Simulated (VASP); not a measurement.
YPt2:

```xyz
6
Lattice="0.0000 3.8254 3.8254 3.8254 0.0000 3.8254 3.8254 3.8254 0.0000" Properties=species:S:1:pos:R:3 pbc="T T T"
Y     3.8254    3.8254    3.8254
Y     5.7381    5.7381    5.7381
Pt    0.9563    2.8690    2.8690
Pt    0.9563    0.9563    0.9563
Pt    2.8690    2.8690    0.9563
Pt    2.8690    0.9563    2.8690
```

The cell comes from a database or a generator and needn't be the stable form of this composition.

| Item | Value |
| --- | --- |
| Program | VASP 6.6.1 |
| Task | relaxation of cell and atoms |
| Functional | PBE |
| Potentials or basis | VASP PAW PBE potentials, release 64 (Y_sv, Pt) |
| Cutoff | 600 eV |
| k mesh | 4 × 4 × 4 |
| Occupations | gaussian, width 0.1 eV |
| Spin | no spin polarisation |

At the start: pressure 2.7 GPa; volume 18.66 Å³/atom.

Question: Where does the relaxation end?

Answer: Over 3 steps the energy falls by 2.4 meV/atom and the volume is 18.95 Å³/atom (+1.6 %); space group Fd-3m (No. 227, to 0.05 Å).

Step by step:
```tsv
step	energy change (eV)	largest force (eV/Å)	pressure (GPa)	volume (Å³)
1	0.0000	0.0000	2.67	111.96
2	0.0340	0.0000	-4.46	117.06
3	-0.0143	0.0000	-0.01	113.72
```

Final structure:
```xyz
6
Lattice="0.0000 3.8454 3.8454 3.8454 0.0000 3.8454 3.8454 3.8454 0.0000" Properties=species:S:1:pos:R:3 pbc="T T T"
Y     3.8454    3.8454    3.8454
Y     5.7680    5.7680    5.7680
Pt    0.9613    2.8840    2.8840
Pt    0.9613    0.9613    0.9613
Pt    2.8840    2.8840    0.9613
Pt    2.8840    0.9613    2.8840
```

The PBE cell relaxation behind this (6 atoms in its input) needed 2.1 min of wall time on one MPI rank of Intel Xeon 6975P-C (Granite Rapids). The command was `mpirun -np 1 vasp_std > vasp.out`. The host was shared with other jobs.
